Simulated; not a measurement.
GaN (F-43m): gap, valleys and masses

```xyz
2
Lattice="0.0000 2.2277 2.2277 2.2277 0.0000 2.2277 2.2277 2.2277 0.0000" Properties=species:S:1:pos:R:3 pbc="T T T"
Ga    0.0000    0.0000    0.0000
N     1.1139    1.1139    1.1139
```

Computed, not measured; unless marked otherwise by LDA, all-electron LAPW, with spin-orbit coupling. k mesh 10×10×10, fixed occupations, basis error target 1 meV/atom. The cell was relaxed by PAW under this functional. This phase needn't be the one found at ambient conditions.

Extrema are searched on a 12×12×12 mesh and refined by Newton steps; masses come from band slopes 0.005 Å⁻¹ away, 1/m* = (1/ħ²) d²E/dk², negative for holes (the finite step makes the lightest masses up to about 3 % heavy). k is in units of the reciprocal vectors.

Problem. Where are the band edges, and is the gap direct?

Solution. The valence maximum lies at Gamma (0.000, 0.000, 0.000) and the conduction minimum at Gamma (0.000, 0.000, 0.000), so the Kohn-Sham gap of 1.958 eV is direct.

Problem. What are the electron masses at the edge?

Solution. The principal masses are 0.177, 0.177, 0.177 mₑ. One valley has a density-of-states mass (m₁m₂m₃)^(1/3) = 0.177; the direction-averaged conductivity mass 3/Σ(1/mᵢ) is 0.177 mₑ.

Problem. Several bands lie at or near the hole edge, or its surface isn't an ellipsoid. What are the masses by direction?

Solution. 

```json
{"direction": "100", "branch from the edge (spin pairs averaged)": "1", "its level at the point (eV from the edge)": "0.000", "m*/mₑ": "-0.867"}
{"direction": "100", "branch from the edge (spin pairs averaged)": "2", "its level at the point (eV from the edge)": "0.000", "m*/mₑ": "-0.25"}
{"direction": "100", "branch from the edge (spin pairs averaged)": "3", "its level at the point (eV from the edge)": "-0.012", "m*/mₑ": "-0.368"}
{"direction": "110", "branch from the edge (spin pairs averaged)": "1", "its level at the point (eV from the edge)": "0.000", "m*/mₑ": "-1.54"}
{"direction": "110", "branch from the edge (spin pairs averaged)": "2", "its level at the point (eV from the edge)": "0.000", "m*/mₑ": "-0.225"}
{"direction": "110", "branch from the edge (spin pairs averaged)": "3", "its level at the point (eV from the edge)": "-0.012", "m*/mₑ": "-0.36"}
{"direction": "111", "branch from the edge (spin pairs averaged)": "1", "its level at the point (eV from the edge)": "0.000", "m*/mₑ": "-1.93"}
{"direction": "111", "branch from the edge (spin pairs averaged)": "2", "its level at the point (eV from the edge)": "0.000", "m*/mₑ": "-0.219"}
{"direction": "111", "branch from the edge (spin pairs averaged)": "3", "its level at the point (eV from the edge)": "-0.012", "m*/mₑ": "-0.358"}
{"direction": "11-2", "branch from the edge (spin pairs averaged)": "1", "its level at the point (eV from the edge)": "0.000", "m*/mₑ": "-1.52"}
{"direction": "11-2", "branch from the edge (spin pairs averaged)": "2", "its level at the point (eV from the edge)": "0.000", "m*/mₑ": "-0.225"}
{"direction": "11-2", "branch from the edge (spin pairs averaged)": "3", "its level at the point (eV from the edge)": "-0.012", "m*/mₑ": "-0.36"}
```

Problem. What gap does PAW give in the same cell?

Solution. 1.952 eV, -6 meV from the LAPW value.

Problem. What does spin-orbit coupling change?

Solution. The gap goes from 1.962 to 1.958 eV. The valence levels at the maximum lie at 0.000, 0.000, -0.012 eV (pairs).

Problem. Cells strained by ±0.5 % (all lengths, zz alone, equal engineering shears γ in yz, zx, xy; ions relaxed) give deformation potentials. How do the edge levels move, in eV per unit strain against the centre of the top valence set?

Solution. 

| point | k | side | bands | level (eV) | d/dlnV | d/dε_zz | d/dγ | split/ε_zz | split/γ |
| --- | --- | --- | --- | --- | --- | --- | --- | --- | --- |
| Gamma | 0.00 0.00 0.00 | valence | 4 | 0.000 | 0.00 | 0.00 | 0.00* | 2.72 | 5.48 |
| Gamma | 0.00 0.00 0.00 | conduction | 2 | 1.959 | -6.53 | -6.75 | -0.71* | – | – |
| X | 0.50 0.50 0.00 | conduction | 2 | 3.265 | -0.28 | 4.12 | -0.71* | – | – |
| X | 0.50 0.00 0.50 | conduction | 2 | 3.265 | -0.28 | -2.81 | -0.71* | – | – |
| L | 0.00 0.50 0.00 | conduction | 2 | 4.766 | -6.95 | -7.16 | -5.50 | – | – |
| L | 0.50 0.50 0.50 | conduction | 2 | 4.766 | -6.95 | -7.16 | 13.66 | – | – |

At this strain the splittings aren't small against the spin-orbit gap, so the split-off band mixes in and the linear formulas for b and d don't apply.

Sets with another level within 0.15 eV are left out, since it mixes in under strain; the reference set stays in any case. Entries marked * vanish by symmetry to first order; what they show is the residue of the finite step. These cells use a basis error target of 0.5 meV/atom.

Known limits: semilocal gaps are low, and what follows the gap (onsets, screening, light masses) shifts with it; the frozen-core PAW files of the compared runs were fitted under PBE, their cores solved anew for this functional.

Run times: 13 timed runs behind this (inputs of 2 atoms) took 9.6 s to 8.3 min of wall time each (median 1.9 min), on one thread of Arm Neoverse V1. Among them: LDA band structure with spin-orbit coupling, 1.9 min. Launch command: `dft run input.yaml --threads 1 --pin off --max-ram 3072MiB --backend cpu --events-out ev --progress --plain --runs-dir out`. The hosts were shared with other jobs. The program was a development build.
